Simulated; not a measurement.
Perturbing Ga2Se3

Base: a structure deposited in the COD whose atoms were relaxed with PBE, the cell held.

```xyz
10
Lattice="3.3300 -5.8250 0.0000 3.3300 5.8250 0.0000 -2.0713 0.0000 6.3297" Properties=species:S:1:pos:R:3 pbc="T T T"
Ga    1.0703    2.9405    6.2992
Ga    2.1059   -2.9405    3.1343
Ga    3.3364   -0.9976   -0.0106
Ga    2.3007    0.9976    3.1543
Se    2.1805   -3.0732    0.6710
Se    1.1449    3.0732    3.8358
Se    1.9515    0.9126    0.7087
Se    0.9158   -0.9126    3.8735
Se    5.5087   -0.9332    0.8921
Se    4.4730    0.9332    4.0569
```

Atom numbers follow the list; atoms alike are taken as one site, whose name carries the number of the first.

All values are calculated (DFT, PBE, plane waves and PAW, scalar-relativistic, 420 eV cutoff, Γ-centred 8×8×7 k-points, Fermi–Dirac smearing 0.02 eV), not measured.

Gradients in 10²¹ V/m²:

| site | atoms | V_zz base | η base | V_zz variant | η variant |
| --- | --- | --- | --- | --- | --- |
| Ga1 | 1, 2 | -4.47 | 0.36 | -4.59 | 0.29 |
| Ga3 | 3, 4 | -5.10 | 0.18 | -5.09 | 0.19 |
| Se5 | 5, 6 | -17.42 | 0.07 | -18.93 | 0.14 |
| Se7 | 7, 8 | -15.92 | 0.03 | -17.61 | 0.14 |
| Se9 | 9, 10 | -33.8 | 0.37 | -33.6 | 0.36 |

Question: Which change was made?
A. volume scaled by 0.98, ions relaxed
B. volume scaled by 1.06, ions relaxed
C. z compressed by 1 %, ions relaxed
D. z stretched by 3 %, ions relaxed

Answer: D. The largest change of V_zz is on Se7, from -15.92 to -17.61. In per cent, |V_zz| changes by 0 to +3 on Ga, -1 to +11 on Se (all sites that start above 0.5).

Run times: 5 timed runs behind this (inputs of 10 atoms) took 95 s to 2.6 min of wall time each (median 1.8 min), on 4 threads of AMD EPYC 9R14 (Zen 4). Launch command: `dft run input.yaml --threads 4 --pin off --max-ram 8192MiB --backend cpu --events-out ev --progress --plain --runs-dir out`. The hosts were shared with other jobs. The program was a development build.
